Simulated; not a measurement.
Crystal: MgTe.

```
Te Mg
1.0
     4.52000    0.00000    0.00000
    -2.26000    3.91443    0.00000
     0.00000    0.00000    7.33000
Te Mg
2 2
Direct
  0.66667 0.33333 0.88500
  0.33333 0.66667 0.38500
  0.66667 0.33333 0.50000
  0.33333 0.66667 0.00000
```

Base run:

* Program: an electronic-structure code
* Functional: HSE06
* Potentials or basis: built-in PAW
* Cutoff: 420 eV (not typed: the program's choice for these potentials)
* k mesh: 6 × 6 × 4
* Occupations: fermi-dirac, width 0.05 eV
* Spin: no spin polarisation

Its results: band gap on the k mesh 3.42 eV, direct; pressure 1.7 GPa; largest force 0.235 eV/Å.

Q: The run is repeated on the same cell with these changes: functional from HSE06 to PBE0. What comes out?

A: Band gap on the k mesh 4.06 eV, direct; pressure 1.7 GPa; largest force 0.236 eV/Å.

Caveats: spin-orbit coupling is left out, which moves the levels of the heavy elements; the PAW data sets come from PBE, with cores solved anew for the run's functional, which leaves a small shift of forces and pressure; the thresholds are loose for stress.

Wall time of the runs with 4 atoms in the input: PBE0 band structure, 1.9 min; HSE06 band structure, 2.4 min. They ran on one NVIDIA H100 GPU, with 2 threads of AMD EPYC 7R13 (Zen 3). Each time covers all that its run computed. The hosts were shared, and the program was a development build.
